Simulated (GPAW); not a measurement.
The system is KBr.

```
CELL_PARAMETERS angstrom
0.00000 3.30000 3.30000
3.30000 0.00000 3.30000
3.30000 3.30000 0.00000
ATOMIC_POSITIONS crystal
Br 0.50000 0.50000 0.50000
K 0.00000 0.00000 0.00000
```

| Item | Value |
| --- | --- |
| Program | GPAW 26.7.0 |
| Task | relaxation of cell and atoms |
| Functional | PBEsol |
| Dispersion | D4 |
| Potentials or basis | PAW data sets generated in the run's folder for this functional |
| Cutoff | 600 eV |
| Basis | pw |
| k mesh | 7 × 7 × 7 |
| Occupations | fermi-dirac, width 0.05 eV |
| Spin | no spin polarisation |

At the start: pressure -0.7 GPa; volume 35.94 Å³/atom.

Task: Where does the relaxation end?

Result: Over 7 steps the energy falls by 3.6 meV/atom and the volume is 34.46 Å³/atom (-4.1 %); space group Fm-3m (No. 225, to 0.05 Å).

Step by step:
```tsv
step	energy change (eV)	largest force (eV/Å)	pressure (GPa)	volume (Å³)
1	0.0000	0.0000	-0.70	71.87
2	-0.0007	0.0000	-0.67	71.71
3	-0.0020	0.0000	-0.61	71.38
4	-0.0036	0.0000	-0.51	70.91
5	-0.0052	0.0000	-0.39	70.32
6	-0.0065	0.0000	-0.25	69.65
7	-0.0072	0.0000	-0.09	68.93
```

Final structure:
```
CELL_PARAMETERS angstrom
0.00000 3.25425 3.25425
3.25425 0.00000 3.25425
3.25425 3.25425 0.00000
ATOMIC_POSITIONS crystal
Br 0.50000 0.50000 0.50000
K 0.00000 0.00000 0.00000
```

Caveat: the real-space grid changes only in steps as the cell moves.

Timing: the PBEsol+D4 cell relaxation behind this (2 atoms in its input) took 2.2 min (wall time) on one thread of Intel Xeon Platinum 8488C (Sapphire Rapids). The host was shared with other jobs.
